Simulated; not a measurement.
**K2Se: pressure against volume**

The task here is to estimate one member of a computed series from the others.

Program: an electronic-structure code. Level of theory: DFT LDA, scalar-relativistic. These are calculated values, not measurements.

### Starting point

It takes space group Fm-3m (No. 225, cubic). The conventional cell has a = 7.676 Å, b = 7.676 Å, c = 7.676 Å, α = 90.00°, β = 90.00°, γ = 90.00°. K (site symmetry -43m) is surrounded by 4 Se at 3.32 Å. Around Se (site symmetry m-3m) lie 8 K at 3.32 Å.

Structure file:

```cif
data_structure
_symmetry_space_group_name_H-M 'P 1'
_symmetry_Int_Tables_number 1
_cell_length_a 5.4278
_cell_length_b 5.4278
_cell_length_c 5.4278
_cell_angle_alpha 60.000
_cell_angle_beta 60.000
_cell_angle_gamma 60.000
_cell_volume 113.07
loop_
_atom_site_label
_atom_site_type_symbol
_atom_site_fract_x
_atom_site_fract_y
_atom_site_fract_z
_atom_site_occupancy
K1 K 0.25000 0.25000 0.25000 1
K2 K 0.75000 0.75000 0.75000 1
Se1 Se 0.00000 0.00000 0.00000 1
```

Structure: COD 1011376, as refined from experiment and not relaxed.

Atoms are numbered in the order of the input: K1, K2, Se3.

Set-up of the first run:

Contents of input.yaml:

```yaml
crystal:
  lattice:
    - [0.0, 3.7596514852, 3.7596514852]
    - [3.7596514852, 0.0, 3.7596514852]
    - [3.7596514852, 3.7596514852, 0.0]
  atoms:
    - { symbol: K, position: [0.25, 0.25, 0.25] }
    - { symbol: K, position: [0.75, 0.75, 0.75] }
    - { symbol: Se, position: [0.0, 0.0, 0.0] }
kpoints:
  mp_grid: { grid: [6, 6, 6] }
  band_path:
    path:
      - [0.0, 0.0, 0.0]
      - [0.5, 0.0, 0.5]
      - [0.625, 0.25, 0.625]
      - [0.375, 0.375, 0.75]
      - [0.0, 0.0, 0.0]
      - [0.5, 0.5, 0.5]
      - [0.5, 0.25, 0.75]
      - [0.5, 0.0, 0.5]
    npoints: 5
scf:
  occupations: { method: fermi_dirac, width: 0.03 }
hamiltonian:
  xc: lda
  pseudopotentials: { kind: all_electron, lapw: { basis_error: 0.001 } }
output:
  forces: true
  stress: true
  eigenvalues: true
```

On the command line:

```sh
> dft run input.yaml --threads 1 --pin off --max-ram 4096MiB --backend cpu --events-out ev --progress --plain --runs-dir out
```

Among the steps run: Volume × 0.94, LAPW; Volume × 0.94, PAW; Volume × 0.94, crystal datasets; Volume × 0.98, LAPW; Volume × 0.98, PAW; Volume × 0.98, crystal datasets; Volume × 1.01, LAPW; Volume × 1.01, PAW; Volume × 1.01, crystal datasets; Volume × 1.04, LAPW; Volume × 1.04, PAW; Volume × 1.04, crystal datasets.

One of the session's tables, all rows but one given; the rest of the session is left out.

```
          method  volume (Å³/atom)  pressure (GPa)  gap on the k mesh (eV)
            LAPW            35.428               ?                       ?
            LAPW            36.936           -1.20                    1.94
            LAPW            37.690           -1.48                    1.90
            LAPW            38.067           -1.62                    1.88
            LAPW            39.197           -1.97                    1.82
             PAW            35.428           -0.51                    2.02
             PAW            36.936           -1.20                    1.94
             PAW            37.690           -1.48                    1.90
             PAW            38.067           -1.62                    1.88
             PAW            39.197           -1.97                    1.82
crystal datasets            35.428           -0.51                    2.02
crystal datasets            36.936           -1.20                    1.94
crystal datasets            37.690           -1.49                    1.90
crystal datasets            38.067           -1.62                    1.88
crystal datasets            39.197           -1.97                    1.82
```

Q: Estimate the row for LAPW, 35.428 from the others.

The run gave: pressure (GPa): -0.50; gap on the k mesh (eV): 2.02. In the column «pressure (GPa)» it is the highest.

Caveats from the session: Warnings in the runs' records: crystal datasets made.

Run times: 15 timed runs behind this (inputs of 3 atoms) took 3.3 to 20 s of wall time each (median 4 s), on one thread of Arm Neoverse V2. The hosts were shared with other jobs. The program was a development build.
